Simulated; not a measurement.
**SCF settings and convergence: AgBr**

AgBr is taken as a measured crystal structure (space group Fm-3m), 2 atoms in the cell. Source: COD entry 9011682; it may be a high-temperature, high-pressure or metastable form.

```yaml
crystal:
  lattice:
    - [0.00000, 2.88605, 2.88605]
    - [2.88605, 0.00000, 2.88605]
    - [2.88605, 2.88605, 0.00000]
  atoms:
    - { symbol: Ag, position: [0.50000, 0.50000, 0.50000] }
    - { symbol: Br, position: [0.00000, 0.00000, 0.00000] }
```

Atoms are numbered from 1 in the order listed.

Method: DFT, r2SCAN, PAW, plane waves, scalar-relativistic.

| Item | Value |
| --- | --- |
| Plane-wave cutoff | 500 eV |
| k-point mesh | 6×6×6 (Γ-centred) |
| Occupations | Fermi–Dirac smearing, 0.02 eV |
| Spin | off |

The starting density is a sum of atomic densities corrected by a trained network, so it is already close to self-consistency.

Gaps of semilocal functionals run low against measured ones.

The run was started with:
```sh
dft run input.yaml --threads 2 --pin off --max-ram 5120MiB --backend cpu --events-out ev --progress --plain --runs-dir out
```

Machine: 2 threads of Arm Neoverse V2 (shared host).

Each row changes the named settings. The search for lower states is off throughout, and rows that name a mixer don't switch to direct minimisation unless they say so. “A, then B” is a new run with the settings A changed by B. Counts include iterations that the program adds to test a close or to solve more bands, and some failed runs stop two short of their limit.

```tsv
settings	iteration limit	outcome	wall time (s)	result against the default run
default SCF settings	default	converged in 6 iterations	1.9	reference
linear mixing, β 0.1, no preconditioner	60	converged in 54 iterations	5.4	the same free energy
Broyden, β 1.0, history 16, no preconditioner	60	converged in 7 iterations	1.7	the same free energy
iteration limit 5	5	not converged after 5 iterations	1.1	cut off early
iteration limit 5, then iteration limit raised to 200	200	converged in 6 iterations	1.5	the same free energy
density-residual threshold 1e-11 eV	default	converged in 8 iterations	1.7	the same free energy
linear mixing, β 0.5, no preconditioner	60	converged in 10 iterations	1.9	the same free energy
linear mixing, β 0.9, no preconditioner	60	not converged after 60 iterations	49	cycles
linear mixing, β 0.9, no preconditioner, then mixing history raised to 8	60	converged in 7 iterations	1.7	the same free energy
linear mixing, β 0.9, no preconditioner, then β lowered to 0.225	60	converged in 23 iterations	2.8	the same free energy
linear mixing, β 0.9, no preconditioner, then a switch to direct minimisation allowed after 20 iterations, with a limit of 60	60	converged in 27 iterations	22	the same free energy
linear mixing, β 0.9, no preconditioner, then Kerker preconditioner added	60	converged in 10 iterations	1.9	the same free energy
Broyden, β 0.5, preconditioner Kerker	60	converged in 8 iterations	1.7	the same free energy
Fermi–Dirac smearing, width 2.0 eV	60	converged in 8 iterations	2.5	free energy shifted by -2391 meV/atom, zero-width estimate shifted by +804 meV/atom, so these numbers say nothing of the material, pressure 12.8 GPa against 0.3
linear mixing, β 0.7, Kerker	60	converged in 12 iterations	1.9	the same free energy
Fermi–Dirac width 0.01 eV, no switch to direct minimisation	60	converged in 6 iterations	1.5	free energy unchanged, zero-width estimate unchanged
```

With the default settings (MSR1 mixing, preconditioner none) the run converges, with a gap of 1.29 eV on the k-mesh. At the default threshold and band count the same state takes 6 iterations at best (“default SCF settings”) and 54 at worst (“linear mixing, β 0.1, no preconditioner”). 2 of 16 runs gave no result.
